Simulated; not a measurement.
**YbSe, a database entry at a rescaled volume**

```yaml
crystal:
  lattice:
    - [0.00000, 2.87613, 2.87613]
    - [2.87613, 0.00000, 2.87613]
    - [5.75225, 5.75225, 0.00000]
  atoms:
    - { symbol: Se, position: [0.50000, 0.50000, 0.25000] }
    - { symbol: Se, position: [0.50000, 0.50000, 0.75000] }
    - { symbol: Yb, position: [0.00000, 0.00000, 0.00000] }
    - { symbol: Yb, position: [0.00000, 0.00000, 0.50000] }
```

Method: PBE, collinear spin; PAW, plane waves to 420 eV, 6×6×3 Γ-centred mesh, fermi-dirac occupations (width 0.1 eV), atoms fixed.

The state carries no moments; the state need not be the lowest.

(1) Is it stable against the elements?

(2) What does the stress say?

(3) Give the Bader charges.

(4) What happens at the Fermi level?

(5) What do density and ELF say about some of the short contacts?

Origin: a database entry at a rescaled volume. Caveats: the input typed no starting moments; the k mesh is coarse if the cell is a metal; f levels without a U or exact exchange are poorly placed.

Results:

(1) -1.92 eV an atom against the elements' usual phases (free molecules for gases, crystals otherwise, with no correction for O₂ or N₂), so it is bound against them; other compounds may still compete. Relaxing would lower it.

(2) The pressure is 3.0 GPa (compression positive), so with the atoms held at these fractions the cell would first expand.

(3) Bader charges in e: Yb +1.43, Se -1.43. In the mean Yb gives up most and Se takes most.

(4) It is a metal, with about 0.4 states/eV a cell as the mean within 0.25 eV of the Fermi level, mostly Yb f (50 %) and Yb d (39 %).

(5) Se–Yb at 2.88 Å: least valence density 0.23 e/Å³ and ELF 0.15 there. Both are smooth PAW fields, read partly inside the augmentation spheres.

Time and hardware: the run behind this (4 atoms in its input) took 57 s (wall time) on one thread (processor not recorded). The program was a development build.
